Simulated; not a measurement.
## What moves the field gradients of K2CaC2O6?

Cell of run 1: a COD entry, taken as it stands.

```cif
data_K2CaC2O6
_symmetry_space_group_name_H-M 'R-3m:H'
_symmetry_Int_Tables_number 166
_cell_length_a 5.3870
_cell_length_b 5.3870
_cell_length_c 18.1600
_cell_angle_alpha 90.000
_cell_angle_beta 90.000
_cell_angle_gamma 120.000
loop_
_atom_site_label
_atom_site_type_symbol
_atom_site_symmetry_multiplicity
_atom_site_Wyckoff_symbol
_atom_site_fract_x
_atom_site_fract_y
_atom_site_fract_z
K K 6 c 0.0000 0.0000 0.2091
Ca Ca 3 a 0.0000 0.0000 0.0000
C C 6 c 0.0000 0.0000 0.5894
O O 18 h 0.1376 0.8624 0.5874
```

One atom of each set is listed; the run and its k-mesh use a cell of 11 atoms with edges of 6.81, 6.81, 6.81 Å.

Relaxed positions (PBE, cell held):

K (0.0000, 0.0000, 0.2093)
Ca (0.0000, 0.0000, 0.0000)
C (0.0000, 0.0000, 0.5879)
O (0.1389, 0.8611, 0.5874)

All runs are DFT with the program (plane waves and PAW, scalar-relativistic unless spin–orbit coupling is named, Γ-centred meshes, Fermi–Dirac smearing where given) in this cell.

Run 1: PBE, atoms as given; 420 eV, 5×5×5 k-points, smearing 0.02 eV.
Run 2: PBE, atoms relaxed; 420 eV, 5×5×5 k-points, smearing 0.02 eV.
Run 3: r2SCAN, at the relaxed atoms; 500 eV, 5×5×5 k-points, smearing 0.02 eV.

```csv
run,Ca V_zz (η),C V_zz (η),O V_zz (η)
1,-0.029 (0.00),2.64 (0.00),-11.80 (0.99)
```

The results of the other runs, out of order. V_zz in 10²¹ V/m²; 3 of the 4 sets of like atoms are followed.

```
result   Ca V_zz (η)   C V_zz (η)    O V_zz (η)
     A  -0.11 (0.00)  2.59 (0.00)  12.04 (0.98)
     B  -0.11 (0.00)  3.10 (0.00)  12.48 (0.98)
```

Question: Which result belongs to which run?

Answer: A is run 2, B is run 3. Taken one at a time, the positions of the atoms (as given or relaxed) move the tensors on these sites by up to 0.83 (largest principal value of the change, on O), the functional (r2SCAN with its higher cutoff) by 0.50 (C). On some sites the largest principal value moves to another axis from run to run, and the sign of V_zz can flip with it. On O η is near 1, so the change of sign is little more than a relabelling of axes.

In runs 1, 3 the atoms aren't at the calculated equilibrium (largest force 0.83, 0.48 eV/Å).

Run times: 3 timed runs behind this (inputs of 11 atoms) took 13 to 52 s of wall time each, on one thread of Arm Neoverse V1. Launch command: `dft run input.yaml --threads 1 --pin off --max-ram 2560MiB --backend cpu --events-out ev --progress --plain --runs-dir out`. The hosts were shared, and the program was a development build.
